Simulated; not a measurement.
**Al2Pt: the effect of functional**

Crystal: Al2Pt.

```
Pt Al
1.0
     0.00000    2.89468    2.89468
     2.89468    0.00000    2.89468
     2.89468    2.89468    0.00000
Pt Al
1 2
Cartesian
  0.0000 0.0000 0.0000
  4.3420 4.3420 4.3420
  1.4473 1.4473 1.4473
```

The cell isn't the ideal one: volume scaled by 0.94.

Alike in all runs:

```yaml
Program: an electronic-structure code
Task: single point
Potentials_or_basis: all-electron LAPW, scalar-relativistic
Basis_error_allowed: 0.002 eV/atom
k_mesh: 8 × 8 × 8
Occupations: fermi-dirac, width 0.05 eV
Spin: no spin polarisation
```

| functional | cutoff | pressure (GPa) |
| --- | --- | --- |
| LDA | 249 eV (chosen from the basis error) | 5.2 |
| PBEsol | 249 eV (chosen from the basis error) | 8.6 |
| r2SCAN | 248 eV (chosen from the basis error) | ? |

What does the run with functional r2SCAN give?

Pressure 9.6 GPa.

Wall-clock times with 3 atoms in the input: PBEsol single point, 8.2 s; LDA single point, 8.2 s; r2SCAN single point, 10 s. They ran on 2 threads of Arm Neoverse V1. Each time covers all that its run computed. The hosts were shared, and the program was a development build.
